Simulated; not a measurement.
SiGe: input, output and frames of a trajectory

Theory: DFT PBE, scalar-relativistic, plane waves, PAW. The runs took a 420 eV cutoff, a shifted (0.5, 0.5, 0.5 steps) 2×2×2 mesh and Fermi–Dirac smearing (0.22 eV). The mesh is coarse. No spin polarisation.

16 atoms, starting at 1.10 times the perfect crystal's volume (space group F-43m, the cell as given, not relaxed at this level); constant energy, velocities drawn at 2600 K, fixed cell; 36 steps of 1.5 fs. The run is short and not equilibrated.

The calculation finished and met its thresholds.

Command:
```bash
dft run input.yaml --threads 4 --pin off --max-ram 5120MiB --backend cpu --events-out ev --progress --plain --runs-dir out
```

Input:
```yaml
crystal:
  lattice:
    - [-5.721850557, -5.721850557, 0.0]
    - [-5.721850557, 0.0, -5.721850557]
    - [0.0, -5.721850557, -5.721850557]
  atoms:
    - { symbol: Si, position: [0.5, 0.5, 0.5] }
    - { symbol: Si, position: [0.0, 0.5, 0.5] }
    - { symbol: Si, position: [0.5, 0.0, 0.5] }
    - { symbol: Si, position: [0.0, 0.0, 0.5] }
    - { symbol: Si, position: [0.5, 0.5, 0.0] }
    - { symbol: Si, position: [0.0, 0.5, 0.0] }
    - { symbol: Si, position: [0.5, 0.0, 0.0] }
    - { symbol: Si, position: [0.0, 0.0, 0.0] }
    - { symbol: Ge, position: [0.125, 0.125, 0.125] }
    - { symbol: Ge, position: [0.625, 0.125, 0.125] }
    - { symbol: Ge, position: [0.125, 0.625, 0.125] }
    - { symbol: Ge, position: [0.625, 0.625, 0.125] }
    - { symbol: Ge, position: [0.125, 0.125, 0.625] }
    - { symbol: Ge, position: [0.625, 0.125, 0.625] }
    - { symbol: Ge, position: [0.125, 0.625, 0.625] }
    - { symbol: Ge, position: [0.625, 0.625, 0.625] }
basis:
  ecutwfc: 420
kpoints:
  mp_grid: { grid: [2, 2, 2], shift: [0.5, 0.5, 0.5] }
hamiltonian:
  xc: pbe
scf:
  occupations: { method: fermi_dirac, width: 0.2241 }
  lower_state_search: "off"
  convergence: { dr2_threshold: 1.0e-07 }
output:
  forces: true
  stress: true
md:
  timestep: 1.5
  n_steps: 36
  ensemble: nve
  temperature: 2600.0
  initial_velocities: maxwell_boltzmann
  seed: 27121
```

Output (its end):
```
...
SCF converged after 6 iterations
Free energy (F): -39443.712233 eV
Harris-Foulkes:  -39443.712233 eV  (|F-HF|=7.13e-8)
Internal energy: -39443.386639 eV  (E = F + TS)
E sigma→0 (E₀):  -39443.549436 eV
Entropy (-TS):   -0.325594 eV (-20.350 meV/atom)
Fermi energy:    6.495882 eV
--- Per-component energies (eV) ---
  E_band       = -1347.135405
  E_kinetic    = 1188.976039
  E_local      = -21709.731259  (includes V_loc(G=0)·N_el)
  E_nonlocal   = 3548.875182
  E_hartree    = 9509.110475
  E_xc         = -1034.775606
  E_vxc        = -875.639583  (∫ρ·V_xc dr)
  E_paw        = -20256.787864  (= ΣΔE_a)
  E_vpaw       = -2517.845734  (= ΣTr[D̂ρ^β])
  E_aug_tail   = 0.002411  (compensation charges beyond the density's cutoff)
  E_ewald      = -10689.056019
  E_smearing   = -0.325594  (= −TS)
  E_closure    = 0.000000  (closes the sum)
  Σ components = -39443.712233   (vs F -39443.712233, Δ=0.00e0)
--- Forces (eV/Å), atoms counted from 1 ---
  atom   1  Si     0.34666514    -0.63771792     0.70384400
  atom   2  Si     0.00225424    -0.14000237    -0.03741306
  atom   3  Si    -0.12900147     0.12058944    -0.40562004
  atom   4  Si    -1.02191732    -1.27936474    -0.93490411
  atom   5  Si    -0.71739144     0.53561400     0.46723939
  atom   6  Si    -0.61801254    -0.11942070    -0.23810706
  atom   7  Si    -0.76291237     0.65522625    -1.42549502
  atom   8  Si    -0.56830075    -0.19074189    -0.54960277
  atom   9  Ge     0.73196611     0.82544773     0.13530049
  atom  10  Ge     0.72624596    -1.51910263     1.18216866
  atom  11  Ge     1.40558826    -0.51915352     0.67545101
  atom  12  Ge     0.32932279    -0.13380557     0.29320786
  atom  13  Ge     0.22448785     0.89215765     1.08225872
  atom  14  Ge     0.20092363     1.09038677     0.10255311
  atom  15  Ge     0.51175545     0.31952058     0.53944760
  atom  16  Ge    -0.66167336     0.10035583    -1.59032618
  max |Σ_I F_I| component: 1.11e-5 eV/Å
--- Stress (GPa, compression-positive) ---
       -3.893252      -1.615491      -1.378456
       -1.615491      -4.009173      -1.497185
       -1.378456      -1.497185      -4.396207
  P = ⅓ Tr σ = -4.0995 GPa (-40.995 kbar)
--- MD trajectory: 36 steps, t = 0.0 → 54.0 fs ---
  final state: T = 1608.9 K   F+E_penalty+E_count = -39443.71223345 eV   E_kin = 3.119582 eV
  conserved energy: peak-to-peak 8.227e-3 eV (5.142e-4 eV/atom) over 54.0 fs
```

Frames along the run (Å, eV/Å; dE is the potential energy from the first frame):

```xyz
16
Lattice="-5.722 -5.722 0.000 -5.722 0.000 -5.722 0.000 -5.722 -5.722" Properties=species:S:1:pos:R:3:forces:R:3 pbc="T T T" time_fs=0.00 dE_eV=0.0000 T_K=2600
Si   -5.722   -5.722   -5.722    0.017    0.017    0.017
Si   -2.861   -2.861   -5.722    0.017    0.017    0.017
Si   -2.861   -5.722   -2.861    0.017    0.017    0.017
Si    0.000   -2.861   -2.861    0.017    0.017    0.017
Si   -5.722   -2.861   -2.861    0.017    0.017    0.017
Si   -2.861    0.000   -2.861    0.017    0.017    0.017
Si   -2.861   -2.861    0.000    0.017    0.017    0.017
Si    0.000    0.000    0.000    0.017    0.017    0.017
Ge   -1.430   -1.430   -1.430   -0.017   -0.017   -0.017
Ge   -4.291   -4.291   -1.430   -0.017   -0.017   -0.017
Ge   -4.291   -1.430   -4.291   -0.017   -0.017   -0.017
Ge   -7.152   -4.291   -4.291   -0.017   -0.017   -0.017
Ge   -1.430   -4.291   -4.291   -0.017   -0.017   -0.017
Ge   -4.291   -7.152   -4.291   -0.017   -0.017   -0.017
Ge   -4.291   -4.291   -7.152   -0.017   -0.017   -0.017
Ge   -7.152   -7.152   -7.152   -0.017   -0.017   -0.017
16
Lattice="-5.722 -5.722 0.000 -5.722 0.000 -5.722 0.000 -5.722 -5.722" Properties=species:S:1:pos:R:3:forces:R:3 pbc="T T T" time_fs=4.50 dE_eV=0.3004 T_K=2445
Si   -5.685   -5.733   -5.676   -0.219    0.208   -0.492
Si   -2.870   -2.911   -5.730   -0.019    0.531    0.166
Si   -2.835   -5.685   -2.855   -0.093   -0.481    0.139
Si   -0.062   -2.934   -2.895    0.778    1.057    0.526
Si   -5.743   -2.783   -2.853    0.296   -0.748   -0.254
Si   -2.842    0.016   -2.821   -0.223   -0.335   -0.468
Si   -2.838   -2.899   -0.051   -0.217    0.325    0.900
Si   -0.078    0.000   -0.040    0.954    0.276    0.257
Ge   -1.447   -1.439   -1.394   -0.014   -0.282   -0.703
Ge   -4.259   -4.249   -1.441   -0.697   -0.305   -0.275
Ge   -4.331   -1.421   -4.313    0.315    0.201   -0.035
Ge   -7.150   -4.317   -4.289    0.142    0.278    0.135
Ge   -1.411   -4.284   -4.279   -0.641   -0.468   -0.544
Ge   -4.302   -7.139   -4.294    0.406   -0.540    0.231
Ge   -4.282   -4.287   -7.179   -0.328   -0.233    0.212
Ge   -7.123   -7.179   -7.128   -0.439    0.517    0.205
16
Lattice="-5.722 -5.722 0.000 -5.722 0.000 -5.722 0.000 -5.722 -5.722" Properties=species:S:1:pos:R:3:forces:R:3 pbc="T T T" time_fs=9.00 dE_eV=1.1189 T_K=2024
Si   -5.649   -5.743   -5.634   -0.515    0.456   -1.010
Si   -2.880   -2.957   -5.737   -0.032    0.985    0.294
Si   -2.809   -5.651   -2.848   -0.218   -0.903    0.245
Si   -0.118   -3.000   -2.926    1.672    2.131    1.248
Si   -5.762   -2.710   -2.847    0.601   -1.468   -0.580
Si   -2.825    0.030   -2.784   -0.372   -0.625   -0.873
Si   -2.816   -2.934   -0.096   -0.310    0.546    1.735
Si   -0.150    0.002   -0.079    1.774    0.562    0.552
Ge   -1.465   -1.449   -1.360   -0.067   -0.509   -1.358
Ge   -4.228   -4.208   -1.452   -1.338   -0.602   -0.620
Ge   -4.370   -1.410   -4.334    0.601    0.360   -0.078
Ge   -7.148   -4.342   -4.287    0.257    0.538    0.252
Ge   -1.394   -4.277   -4.269   -1.387   -1.079   -1.264
Ge   -4.311   -7.127   -4.296    0.826   -1.017    0.534
Ge   -4.273   -4.284   -7.205   -0.621   -0.393    0.403
Ge   -7.095   -7.205   -7.104   -0.873    1.019    0.521
16
Lattice="-5.722 -5.722 0.000 -5.722 0.000 -5.722 0.000 -5.722 -5.722" Properties=species:S:1:pos:R:3:forces:R:3 pbc="T T T" time_fs=12.00 dE_eV=1.8270 T_K=1660
Si   -5.627   -5.749   -5.610   -0.719    0.631   -1.331
Si   -2.887   -2.984   -5.741   -0.033    1.234    0.362
Si   -2.793   -5.632   -2.842   -0.299   -1.127    0.300
Si   -0.149   -3.036   -2.942    2.253    2.789    1.772
Si   -5.773   -2.667   -2.845    0.781   -1.876   -0.795
Si   -2.815    0.037   -2.762   -0.428   -0.783   -1.091
Si   -2.802   -2.956   -0.120   -0.309    0.642    2.224
Si   -0.191    0.005   -0.102    2.209    0.747    0.730
Ge   -1.476   -1.456   -1.339   -0.105   -0.619   -1.729
Ge   -4.210   -4.181   -1.460   -1.714   -0.792   -0.864
Ge   -4.395   -1.403   -4.348    0.773    0.436   -0.112
Ge   -7.146   -4.357   -4.285    0.311    0.683    0.313
Ge   -1.384   -4.275   -4.263   -1.885   -1.511   -1.785
Ge   -4.316   -7.121   -4.296    1.090   -1.292    0.749
Ge   -4.268   -4.282   -7.222   -0.785   -0.463    0.511
Ge   -7.077   -7.220   -7.087   -1.139    1.301    0.745
16
Lattice="-5.722 -5.722 0.000 -5.722 0.000 -5.722 0.000 -5.722 -5.722" Properties=species:S:1:pos:R:3:forces:R:3 pbc="T T T" time_fs=16.50 dE_eV=2.8355 T_K=1141
Si   -5.599   -5.752   -5.581   -0.977    0.852   -1.720
Si   -2.897   -3.018   -5.744   -0.035    1.509    0.433
Si   -2.771   -5.610   -2.832   -0.405   -1.370    0.357
Si   -0.183   -3.073   -2.955    2.884    3.509    2.383
Si   -5.784   -2.614   -2.847    0.951   -2.320   -1.030
Si   -2.803    0.043   -2.736   -0.471   -0.966   -1.331
Si   -2.784   -2.985   -0.142   -0.276    0.705    2.798
Si   -0.240    0.015   -0.134    2.648    0.960    0.897
Ge   -1.494   -1.468   -1.312   -0.111   -0.686   -2.130
Ge   -4.186   -4.143   -1.475   -2.153   -1.033   -1.185
Ge   -4.430   -1.391   -4.370    1.010    0.513   -0.167
Ge   -7.142   -4.379   -4.281    0.363    0.851    0.383
Ge   -1.374   -4.274   -4.260   -2.448   -2.003   -2.399
Ge   -4.321   -7.114   -4.295    1.421   -1.604    1.046
Ge   -4.263   -4.280   -7.246   -0.958   -0.513    0.653
Ge   -7.054   -7.241   -7.059   -1.444    1.597    1.012
16
Lattice="-5.722 -5.722 0.000 -5.722 0.000 -5.722 0.000 -5.722 -5.722" Properties=species:S:1:pos:R:3:forces:R:3 pbc="T T T" time_fs=21.00 dE_eV=3.4336 T_K=833
Si   -5.577   -5.750   -5.565   -1.103    0.948   -1.935
Si   -2.907   -3.041   -5.745   -0.047    1.660    0.464
Si   -2.751   -5.598   -2.820   -0.478   -1.505    0.374
Si   -0.197   -3.087   -2.952    2.978    3.698    2.471
Si   -5.789   -2.576   -2.856    0.943   -2.528   -1.068
Si   -2.794    0.042   -2.720   -0.501   -1.082   -1.471
Si   -2.768   -3.009   -0.145   -0.303    0.677    3.118
Si   -0.271    0.031   -0.159    2.823    1.025    0.890
Ge   -1.511   -1.482   -1.290   -0.007   -0.612   -2.312
Ge   -4.168   -4.107   -1.493   -2.382   -1.180   -1.373
Ge   -4.463   -1.377   -4.393    1.227    0.556   -0.218
Ge   -7.138   -4.399   -4.276    0.398    0.959    0.438
Ge   -1.370   -4.279   -4.262   -2.571   -2.060   -2.505
Ge   -4.323   -7.111   -4.292    1.620   -1.750    1.249
Ge   -4.260   -4.280   -7.268   -1.017   -0.517    0.787
Ge   -7.034   -7.257   -7.029   -1.578    1.712    1.088
16
Lattice="-5.722 -5.722 0.000 -5.722 0.000 -5.722 0.000 -5.722 -5.722" Properties=species:S:1:pos:R:3:forces:R:3 pbc="T T T" time_fs=25.50 dE_eV=3.4530 T_K=823
Si   -5.563   -5.742   -5.561   -1.050    0.864   -1.932
Si   -2.918   -3.053   -5.742   -0.075    1.690    0.456
Si   -2.735   -5.596   -2.804   -0.516   -1.543    0.348
Si   -0.190   -3.074   -2.932    2.491    3.329    1.933
Si   -5.787   -2.556   -2.872    0.751   -2.511   -0.868
Si   -2.788    0.033   -2.714   -0.550   -1.127   -1.520
Si   -2.754   -3.028   -0.126   -0.470    0.594    3.132
Si   -0.282    0.054   -0.178    2.760    0.904    0.704
Ge   -1.529   -1.497   -1.275    0.212   -0.406   -2.278
Ge   -4.156   -4.075   -1.514   -2.353   -1.213   -1.362
Ge   -4.493   -1.362   -4.415    1.422    0.570   -0.253
Ge   -7.132   -4.416   -4.271    0.432    1.004    0.488
Ge   -1.373   -4.289   -4.271   -2.226   -1.624   -1.996
Ge   -4.320   -7.114   -4.284    1.651   -1.695    1.307
Ge   -4.260   -4.281   -7.289   -0.948   -0.496    0.926
Ge   -7.018   -7.269   -6.996   -1.533    1.659    0.914
16
Lattice="-5.722 -5.722 0.000 -5.722 0.000 -5.722 0.000 -5.722 -5.722" Properties=species:S:1:pos:R:3:forces:R:3 pbc="T T T" time_fs=28.50 dE_eV=3.2027 T_K=951
Si   -5.558   -5.733   -5.567   -0.919    0.710   -1.810
Si   -2.925   -3.054   -5.738   -0.102    1.646    0.430
Si   -2.726   -5.600   -2.793   -0.521   -1.516    0.302
Si   -0.176   -3.053   -2.911    1.960    2.875    1.343
Si   -5.783   -2.553   -2.886    0.550   -2.395   -0.630
Si   -2.787    0.023   -2.715   -0.601   -1.119   -1.505
Si   -2.746   -3.039   -0.102   -0.658    0.544    2.957
Si   -0.279    0.073   -0.187    2.608    0.735    0.503
Ge   -1.541   -1.508   -1.268    0.398   -0.221   -2.149
Ge   -4.152   -4.055   -1.530   -2.192   -1.186   -1.233
Ge   -4.511   -1.351   -4.431    1.536    0.560   -0.258
Ge   -7.128   -4.426   -4.266    0.461    0.996    0.522
Ge   -1.379   -4.298   -4.281   -1.847   -1.161   -1.428
Ge   -4.315   -7.118   -4.278    1.586   -1.548    1.264
Ge   -4.261   -4.283   -7.301   -0.832   -0.474    1.018
Ge   -7.010   -7.274   -6.973   -1.427    1.555    0.674
16
Lattice="-5.722 -5.722 0.000 -5.722 0.000 -5.722 0.000 -5.722 -5.722" Properties=species:S:1:pos:R:3:forces:R:3 pbc="T T T" time_fs=33.00 dE_eV=2.6364 T_K=1242
Si   -5.555   -5.715   -5.585   -0.628    0.381   -1.483
Si   -2.937   -3.046   -5.730   -0.146    1.488    0.368
Si   -2.716   -5.616   -2.774   -0.503   -1.397    0.195
Si   -0.144   -3.005   -2.872    1.088    2.084    0.393
Si   -5.774   -2.561   -2.911    0.209   -2.096   -0.213
Si   -2.788    0.002   -2.726   -0.701   -1.054   -1.420
Si   -2.738   -3.052   -0.048   -0.993    0.534    2.430
Si   -0.259    0.106   -0.199    2.246    0.415    0.146
Ge   -1.557   -1.525   -1.262    0.676    0.066   -1.827
Ge   -4.150   -4.028   -1.557   -1.781   -1.127   -0.884
Ge   -4.534   -1.334   -4.455    1.672    0.506   -0.219
Ge   -7.120   -4.439   -4.258    0.516    0.923    0.573
Ge   -1.391   -4.315   -4.297   -1.259   -0.432   -0.504
Ge   -4.305   -7.127   -4.265    1.401   -1.197    1.107
Ge   -4.265   -4.286   -7.317   -0.578   -0.430    1.135
Ge   -7.001   -7.278   -6.936   -1.219    1.338    0.200
16
Lattice="-5.722 -5.722 0.000 -5.722 0.000 -5.722 0.000 -5.722 -5.722" Properties=species:S:1:pos:R:3:forces:R:3 pbc="T T T" time_fs=37.50 dE_eV=2.0721 T_K=1533
Si   -5.556   -5.695   -5.613   -0.301    0.020   -1.041
Si   -2.949   -3.029   -5.720   -0.180    1.233    0.287
Si   -2.709   -5.641   -2.754   -0.459   -1.184    0.054
Si   -0.104   -2.943   -2.830    0.317    1.294   -0.391
Si   -5.763   -2.584   -2.937   -0.109   -1.673    0.160
Si   -2.794   -0.027   -2.747   -0.802   -0.934   -1.265
Si   -2.738   -3.061    0.022   -1.288    0.630    1.651
Si   -0.223    0.141   -0.210    1.755    0.114   -0.197
Ge   -1.571   -1.541   -1.261    0.886    0.312   -1.393
Ge   -4.153   -4.004   -1.587   -1.246   -1.109   -0.412
Ge   -4.552   -1.315   -4.480    1.753    0.387   -0.106
Ge   -7.111   -4.449   -4.248    0.579    0.773    0.616
Ge   -1.407   -4.332   -4.315   -0.781    0.163    0.270
Ge   -4.291   -7.140   -4.249    1.166   -0.751    0.890
Ge   -4.270   -4.291   -7.329   -0.276   -0.358    1.190
Ge   -6.996   -7.279   -6.899   -1.015    1.085   -0.312
16
Lattice="-5.722 -5.722 0.000 -5.722 0.000 -5.722 0.000 -5.722 -5.722" Properties=species:S:1:pos:R:3:forces:R:3 pbc="T T T" time_fs=42.00 dE_eV=1.6823 T_K=1734
Si   -5.560   -5.674   -5.649   -0.012   -0.290   -0.549
Si   -2.963   -3.002   -5.708   -0.182    0.902    0.198
Si   -2.705   -5.675   -2.733   -0.393   -0.888   -0.100
Si   -0.062   -2.872   -2.791   -0.266    0.542   -0.885
Si   -5.753   -2.618   -2.962   -0.363   -1.143    0.404
Si   -2.805   -0.062   -2.777   -0.865   -0.766   -1.048
Si   -2.746   -3.065    0.104   -1.436    0.786    0.738
Si   -0.176    0.178   -0.223    1.163   -0.092   -0.457
Ge   -1.584   -1.557   -1.264    0.985    0.497   -0.910
Ge   -4.160   -3.983   -1.617   -0.671   -1.170    0.097
Ge   -4.566   -1.295   -4.504    1.765    0.193    0.082
Ge   -7.100   -4.457   -4.237    0.623    0.554    0.626
Ge   -1.424   -4.349   -4.333   -0.428    0.560    0.784
Ge   -4.274   -7.154   -4.231    0.922   -0.262    0.656
Ge   -4.276   -4.296   -7.339    0.014   -0.238    1.147
Ge   -6.993   -7.277   -6.863   -0.856    0.817   -0.783
16
Lattice="-5.722 -5.722 0.000 -5.722 0.000 -5.722 0.000 -5.722 -5.722" Properties=species:S:1:pos:R:3:forces:R:3 pbc="T T T" time_fs=45.00 dE_eV=1.5628 T_K=1795
Si   -5.562   -5.662   -5.675    0.138   -0.444   -0.215
Si   -2.973   -2.981   -5.698   -0.162    0.652    0.138
Si   -2.704   -5.701   -2.720   -0.339   -0.655   -0.199
Si   -0.035   -2.822   -2.769   -0.549    0.055   -1.049
Si   -5.748   -2.646   -2.978   -0.493   -0.742    0.486
Si   -2.816   -0.088   -2.801   -0.868   -0.630   -0.874
Si   -2.757   -3.065    0.162   -1.420    0.869    0.124
Si   -0.139    0.202   -0.233    0.730   -0.165   -0.562
Ge   -1.590   -1.567   -1.268    0.986    0.594   -0.596
Ge   -4.165   -3.971   -1.637   -0.293   -1.249    0.422
Ge   -4.573   -1.281   -4.521    1.732    0.028    0.237
Ge   -7.092   -4.462   -4.228    0.621    0.383    0.599
Ge   -1.437   -4.360   -4.343   -0.238    0.723    0.983
Ge   -4.261   -7.164   -4.218    0.758    0.073    0.503
Ge   -4.280   -4.300   -7.344    0.179   -0.126    1.054
Ge   -6.992   -7.274   -6.840   -0.781    0.634   -1.051
16
Lattice="-5.722 -5.722 0.000 -5.722 0.000 -5.722 0.000 -5.722 -5.722" Properties=species:S:1:pos:R:3:forces:R:3 pbc="T T T" time_fs=49.50 dE_eV=1.6137 T_K=1769
Si   -5.565   -5.646   -5.715    0.285   -0.587    0.267
Si   -2.989   -2.945   -5.684   -0.097    0.255    0.049
Si   -2.705   -5.743   -2.701   -0.242   -0.273   -0.323
Si    0.003   -2.747   -2.740   -0.843   -0.647   -1.083
Si   -5.743   -2.691   -2.998   -0.636   -0.102    0.509
Si   -2.837   -0.131   -2.842   -0.794   -0.392   -0.575
Si   -2.782   -3.060    0.249   -1.201    0.871   -0.722
Si   -0.081    0.237   -0.251    0.062   -0.199   -0.614
Ge   -1.598   -1.580   -1.274    0.900    0.718   -0.180
Ge   -4.174   -3.955   -1.667    0.244   -1.393    0.851
Ge   -4.579   -1.261   -4.545    1.613   -0.250    0.477
Ge   -7.079   -4.468   -4.214    0.536    0.117    0.490
Ge   -1.456   -4.374   -4.357    0.009    0.854    1.106
Ge   -4.240   -7.179   -4.197    0.499    0.580    0.288
Ge   -4.285   -4.306   -7.349    0.373    0.086    0.831
Ge   -6.993   -7.269   -6.808   -0.706    0.361   -1.369
16
Lattice="-5.722 -5.722 0.000 -5.722 0.000 -5.722 0.000 -5.722 -5.722" Properties=species:S:1:pos:R:3:forces:R:3 pbc="T T T" time_fs=54.00 dE_eV=1.9246 T_K=1609
Si   -5.566   -5.634   -5.753    0.347   -0.638    0.704
Si   -3.006   -2.908   -5.669    0.002   -0.140   -0.037
Si   -2.707   -5.787   -2.684   -0.129    0.121   -0.406
Si    0.034   -2.676   -2.720   -1.022   -1.279   -0.935
Si   -5.742   -2.737   -3.015   -0.717    0.536    0.467
Si   -2.864   -0.177   -2.887   -0.618   -0.119   -0.238
Si   -2.814   -3.049    0.331   -0.763    0.655   -1.425
Si   -0.022    0.270   -0.273   -0.568   -0.191   -0.550
Ge   -1.603   -1.592   -1.281    0.732    0.825    0.135
Ge   -4.182   -3.943   -1.694    0.726   -1.519    1.182
Ge   -4.581   -1.241   -4.568    1.406   -0.519    0.675
Ge   -7.064   -4.474   -4.199    0.329   -0.134    0.293
Ge   -1.475   -4.386   -4.368    0.224    0.892    1.082
Ge   -4.218   -7.193   -4.175    0.201    1.090    0.103
Ge   -4.290   -4.312   -7.351    0.512    0.320    0.539
Ge   -6.995   -7.263   -6.779   -0.662    0.100   -1.590
```

Wall time of the runs with 16 atoms in the input: PBE single point, 5.4 s; PBE dynamics run, 3.2 min. They ran on 4 threads (processor not recorded). Each time covers all that its run computed. The program was a development build.
